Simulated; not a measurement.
Zn2SeS: opening a crack plane

Zn2SeS, R3m, a = 3.884 Å, c = 19.052 Å. The structure is a Materials Project entry; whether it is the stable form wasn't checked. The program: PBEsol, PAW, 420 eV, Γ-centred 8×8×2 mesh on 12 atoms, Gaussian smearing 0.05 eV; no spin polarisation. One cut on (00-1) per cell of 12 atoms is opened rigidly by x, between planes of Zn and Se that stand 2.44 Å apart; y is the energy per area (13.064 Å², 1 eV/Å² = 16.02 J/m²).

```
x (Å) y (J/m²)
 0.00     0.000
 0.25     0.164
 0.50     0.491
 0.75         ?
 1.00     1.184
 1.50     1.705
 2.00     2.011
 3.00     2.270
 4.50     2.396
 6.00     2.441
```

Q: Fit the universal binding curve y = W[1 − (1 + x/l) e^(−x/l)] to the other rows, give the peak stress, and predict the missing value.

A: Least squares gives W = 2.41 J/m² and l = 0.609 Å. The stress dy/dx peaks at x = l with W/(e l) = 14.6 GPa, for rigid faces. At x = 0.75: x/l = 1.232, y = 0.840 J/m². The run gave 0.851 J/m², so the fit is 0.011 J/m² too low, within the rms miss on the fitted rows (0.019 J/m²).

Cost: 12 runs of about 8.4 core-minutes in all, on AMD EPYC 7B13 (Zen 3) (shared hosts).